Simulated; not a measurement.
Wanted: the native input for a run.

```
Task                : relaxation of cell and atoms
Functional          : revPBE
Potentials or basis : built-in PAW
Cutoff              : 420 eV (not typed: the program's choice for these potentials)
k mesh              : 7 × 7 × 7
Occupations         : fermi-dirac, width 0.05 eV
Spin                : no spin polarisation
```

WO3:

```
W O
1.0
     3.80620    0.00000    0.00000
     0.00000    3.80620    0.00000
     0.00000    0.00000    3.80620
W O
1 3
Direct
  0.00000 0.00000 0.00000
  0.50000 0.00000 0.00000
  0.00000 0.50000 0.00000
  0.00000 0.00000 0.50000
```

The cell comes from a database or a generator and needn't be the stable form of this composition.

One way to write it, as run:

input.yaml

```yaml
crystal:
  lattice:
    - [3.80620475, 0.0, 0.0]
    - [0.0, 3.80620475, 0.0]
    - [0.0, 0.0, 3.80620475]
  atoms:
    - { symbol: W, position: [0.0, 0.0, 0.0] }
    - { symbol: O, position: [0.5, 0.0, 0.0] }
    - { symbol: O, position: [0.0, 0.5, 0.0] }
    - { symbol: O, position: [0.0, 0.0, 0.5] }
hamiltonian:
  xc: revpbe
  pseudopotentials: { kind: paw }
kpoints:
  mp_grid: { grid: [7, 7, 7] }
scf:
  occupations: { method: fermi_dirac, width: 0.05 }
output:
  forces: true
  stress: true
  eigenvalues: true
relax:
  f_tol: 0.01
  max_steps: 40
  cell: { stress_tol: 0.05 }
```

Potentials or basis: built-in PAW.

The run is started by

```bash
$ dft run input.yaml --threads 2 --pin off --max-ram 5632MiB --backend cpu --events-out ev --progress --plain --runs-dir out
```

It gave:

* Relaxed volume: 14.16 Å³/atom
* Relaxed cell: a = 3.840 Å, b = 3.840 Å, c = 3.840 Å, α = 90.00°, β = 90.00°, γ = 90.00°
* Space group after relaxing (to 0.05 Å): Pm-3m (No. 221)
* Energy gained by relaxing: 7.1 meV/atom
* Ionic steps: 6
* Pressure after relaxing: 0.0 GPa
* Band gap on the k mesh: 0.70 eV, indirect (least direct gap 1.65 eV)

Caveat: odd divisions of the mesh miss points on the zone boundary, where band edges often lie, so the gap on the mesh can be too wide; the plane-wave basis is chosen anew once the cell has moved, so the energies of steps on either side of that aren't comparable; the pressure holds a Pulay correction of +0.6 GPa for the finite cutoff; spin-orbit coupling is left out, which moves the levels of the heavy elements; the PAW data sets come from PBE, with cores solved anew for the run's functional, which leaves a small shift of forces and pressure.

Wall time 10 s on 2 threads of Intel(R) Xeon(R) Processor @ 2.50GHz (Skylake/Cascade Lake), with other jobs on the host, peak memory 0.35 GiB.
